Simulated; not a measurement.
MnRh: equation of state with PBEsol

Crystal: MnRh.

```
CELL_PARAMETERS angstrom
3.04400 0.00000 0.00000
0.00000 3.04400 0.00000
0.00000 0.00000 3.04400
ATOMIC_POSITIONS crystal
Rh 0.50000 0.50000 0.50000
Mn 0.00000 0.00000 0.00000
```

```
Program             : unnamed code
Task                : equation of state
Functional          : PBEsol
Potentials or basis : built-in PAW
Cutoff              : 420 eV
Density cutoff      : 1680 eV
k mesh              : 9 × 9 × 9
Occupations         : fermi-dirac, width 0.05 eV
Spin                : collinear spin, ferromagnetic start
Starting moments    : [0.6, 4.0] μB
```

| Property | Result |
| --- | --- |
| Equilibrium volume | 13.33 Å³/atom |
| Bulk modulus | 207 GPa |
| Pressure derivative of the bulk modulus | 4.8 |

Energy against volume, from the lowest point:
```
volume (Å³/atom)  energy (meV/atom)
          13.257               0.00
          13.539               1.70
          13.821              10.52
          14.103              25.59
          14.385              46.18
          14.667              71.69
          14.949             101.57
```

All runs of the series together: 18 s on 2 threads of Arm Neoverse V2 (shared host).
